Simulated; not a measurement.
**CaSn: levels along high-symmetry lines**

```
CELL_PARAMETERS angstrom
2.41376 -5.75365 0.00000
2.41376 5.75365 0.00000
0.00000 0.00000 4.38321
ATOMIC_POSITIONS crystal
Ca 0.13331 0.86669 0.75000
Ca 0.86669 0.13331 0.25000
Sn 0.41565 0.58435 0.75000
Sn 0.58435 0.41565 0.25000
```

Atom numbers follow the list: Ca1, Ca2, Sn3, Sn4.

Structure from Materials Project entry mp-2450 (possibly hypothetical), not relaxed further.

No spin–orbit coupling, which matters for the heavy atoms here.

Computed with DFT, PBEsol, all-electron LAPW, scalar-relativistic.

The runs use a Γ-centred 8×8×8 k mesh, Fermi–Dirac smearing of 0.05 eV, basis error target 0.5 meV/atom, no spin polarisation.

Points in fractions of the reciprocal vectors of this cell: Γ (0, 0, 0), Y (-0.5, 0.5, 0), C0 (-0.294, 0.706, 0), Σ0 (0.294, 0.294, 0), Z (0, 0, 0.5), A0 (0.294, 0.294, 0.5), E0 (-0.294, 0.706, 0.5), T (-0.5, 0.5, 0.5). The path joins them by straight lines in the order Γ–Y–C0–Σ0–Γ–Z–A0–E0–T; legs that retrace an earlier one aren't tabulated. Energies are in eV from the Fermi level.

(1) Is there a gap?

(2) List the levels between -5 and 2 eV at the symmetry points.

## Answers

(1) none: bands cross the Fermi level, a metal.

(2) 
Γ: -2.49, -1.54, -1.12, 0.14, 0.59, 0.81
Y: -1.55, -1.10, -0.91, -0.09, 0.19, 1.79, 1.88
C0: -3.79, -1.35, -1.25, -1.23, 0.90, 1.24, 1.78
Σ0: -3.79, -1.35, -1.25, -1.23, 0.90, 1.24, 1.78
Z: -2.34 (×2), -0.92 (×2), -0.32 (×2)
A0: -2.74 (×2), -1.98 (×2), 0.75 (×2)
E0: -2.74 (×2), -1.98 (×2), 0.75 (×2)
T: -3.49 (×2), -0.73 (×2), 0.95 (×2)

The run behind this (4 atoms in its input) took 2.7 min of wall time on one thread (processor not recorded). The program was a development build.
